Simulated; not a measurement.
A plane-wave DFT run (scalar-relativistic PAW potentials unless the input names others): input and command.

```yaml
crystal:
  lattice:
    - [3.9203989638, 0.0, 0.0]
    - [-1.9601994819, 3.3951650956, 0.0]
    - [0.0, 0.0, 5.85]
  atoms:
    - { symbol: Zr, position: [0.0, 0.0, 0.0] }
    - { symbol: S, position: [0.3333333333, 0.6666666667, 0.2492] }
    - { symbol: S, position: [0.6666666667, 0.3333333333, 0.7508] }
basis:
  ecutwfc: 420
kpoints:
  mp_grid: { grid: [12, 12, 6] }
hamiltonian:
  xc: pbe
  dispersion: d3bj
scf:
  occupations: { method: gaussian, width: 0.05 }
  max_iter: "yes please"
output:
  forces: true
  eigenvalues: true
  stress: true
```

```bash
dft run input.yaml --threads 1 --pin off --max-ram 2560MiB --backend cpu --events-out ev --progress --plain --runs-dir out
```

Task: What will the program do with this input?

Result: The program refuses it, because of a value of the wrong type (scf.max_iter: not typed → "yes please"). Without that key it is accepted.

Abridged log:
```
Error: YAML parse error: error: line 19 column 13: invalid u64
  --> <input>:19:13
   |
17 | scf:
18 |   occupations: { method: gaussian, width: 0.05 }
19 |   max_iter: "yes please"
   |             ^ invalid u64
20 | output:
21 |   forces: true
   |
```